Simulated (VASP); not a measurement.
# Settings for BeSe: density of states

BeSe, F-43m (no. 216), 2 atoms in the cell. RPBE; PAW potentials Se, Be (PBE set). VASP 6.6.1.

Wanted: density of states by 0.5 eV bins within 4 %.

What the run is for: density of states.

Caution: the series after EDIFF ran at its loose choice, so their scatter is partly unfinished convergence.

POSCAR:
```
BeSe
1.0
    0.0000000000      2.5350000000      2.5350000000
    2.5350000000      0.0000000000      2.5350000000
    2.5350000000      2.5350000000      0.0000000000
Se Be
1 1
Direct
    0.7500000000      0.7500000000      0.7500000000
    0.0000000000      0.0000000000      0.0000000000
```

The series start from Plane-wave cutoff (eV): 290; k-point mesh: 12 × 12 × 12; Energy points (NEDOS): 2001; Occupations for the DOS: ISMEAR=-5; Electronic threshold (eV): 1e-6; Precision mode (PREC): Accurate. Each series keeps the choices made before it, and each single choice may use up half of a tolerance. Times cover all steps of a run.

## Plane-wave cutoff (eV)

| Plane-wave cutoff (eV) | Density of states by 0.5 eV bins, largest deviation against the largest value | Time (s) |
|---|---|---|
| 200 | 5.5 % | 7.8 |
| 250 | 0.61 % | 8.1 |
| 290 | 0.079 % | 9.4 |
| 320 | 0.053 % | 13 |
| 400 | 0.026 % | 14 |
| 500 (reference) | 0 % | 22 |

Chosen: 250, the loosest value from which every tighter one stays within half of the tolerance.

## k-point mesh

| k-point mesh | Density of states by 0.5 eV bins, largest deviation against the largest value | Time (s) |
|---|---|---|
| 5 × 5 × 5 | 17 % | 4.9 |
| 7 × 7 × 7 | 9.9 % | 5.4 |
| 8 × 8 × 8 | 9.7 % | 5.7 |
| 10 × 10 × 10 | 5.9 % | 6.5 |
| 12 × 12 × 12 | 3.4 % | 8.1 |
| 15 × 15 × 15 | 1.7 % | 9.9 |
| 18 × 18 × 18 | 0.8 % | 14 |
| 22 × 22 × 22 (reference) | 0 % | 20 |

Chosen: 15 × 15 × 15.

## Energy points (NEDOS)

| Energy points (NEDOS) | Density of states by 0.5 eV bins, largest deviation against the largest value | Time (s) |
|---|---|---|
| 301 | 2.8 % | 10 |
| 501 | 0.95 % | 10 |
| 1001 | 0.6 % | 10 |
| 2001 | 0.4 % | 9.9 |
| 4001 (reference) | 0 % | 10 |

Chosen: 501.

## Occupations for the DOS

| Occupations for the DOS | Density of states by 0.5 eV bins, largest deviation against the largest value | Time (s) |
|---|---|---|
| ISMEAR=-5 | 0 % | 10 |
| ISMEAR=-4 | 0 % | 10 |
| ISMEAR=0 SIGMA=0.05 | 7.7 % | 10 |
| ISMEAR=0 SIGMA=0.1 | 5.8 % | 10 |
| ISMEAR=-15 SIGMA=0.025 | 0 % | 9.8 |

Chosen: ISMEAR=-5; no other choice that stays within half of the tolerance saves 30 % of the time.

## Electronic threshold (eV)

| Electronic threshold (eV) | Density of states by 0.5 eV bins, largest deviation against the largest value | Time (s) |
|---|---|---|
| 0.001 | 0.39 % | 7.9 |
| 0.0001 | 0.12 % | 8.0 |
| 1e-5 | 0.027 % | 8.3 |
| 1e-6 (reference) | 0 % | 10 |

Chosen: 0.001.

## Precision mode (PREC)

| Precision mode (PREC) | Density of states by 0.5 eV bins, largest deviation against the largest value | Time (s) |
|---|---|---|
| Normal | 0.013 % | 5.2 |
| Accurate (reference) | 0 % | 7.9 |

Chosen: Normal.

## All choices together

| Input | Density of states by 0.5 eV bins, largest deviation against the largest value |
|---|---|
| the program's defaults in the DOS step but for cutoff and precision (naive) | 50 % |
| chosen settings | 1.6 % |
| reference settings throughout | 0 % |

The tolerance is met.

## The input

INCAR.step1:
```
SYSTEM = BeSe
GGA = RP ; ISMEAR = 0
SIGMA = 0.03 ; LWAVE = .FALSE.
LCHARG = .TRUE. ; NBANDS = 20
PREC = Normal ; LASPH = .TRUE.
LREAL = .FALSE. ; ALGO = Normal
EDIFF = 0.001 ; NELM = 120
GGA_COMPAT = .FALSE. ; ENCUT = 250
EFERMI = MIDGAP
```

INCAR.step2, as INCAR.step1 but for:
```
- ISMEAR = 0
- SIGMA = 0.03
- LCHARG = .TRUE.
+ ISMEAR = -5
+ LCHARG = .FALSE.
+ NEDOS = 501
+ LORBIT = 11
+ EMIN = -11.8236
+ EMAX = 13.1764
+ ICHARG = 11
```

KPOINTS.step1:
```
k-points
0
Gamma
  8 8 8
```

KPOINTS.step2:
```
Automatic mesh
0
Gamma
  15 15 15
  0 0 0
```

Commands (each step's output is kept before the next begins):
```
cat potpaw_PBE.64/Se/POTCAR potpaw_PBE.64/Be/POTCAR > POTCAR
cp INCAR.step1 INCAR
cp KPOINTS.step1 KPOINTS
mpirun -np 1 vasp_std > vasp.out
cp INCAR.step2 INCAR
cp KPOINTS.step2 KPOINTS
mpirun -np 1 vasp_std > vasp.out
```

The chosen input took VASP 6.6.1 5.2 s on 1 core (AMD EPYC 9R45 (Zen 5)), a shared host.

## An input that fails: broad smearing (SIGMA = 0.5)

It runs to its end, but against the unchanged starting input it is off by 21 % in the density of states by 0.5 eV bins.

Changes against the starting input:
```
(step 2)
- ISMEAR = -5
- NELM = 120
- NEDOS = 2001
+ ISMEAR = 0
+ NELM = 58
+ NEDOS = 301
+ SIGMA = 0.5
```
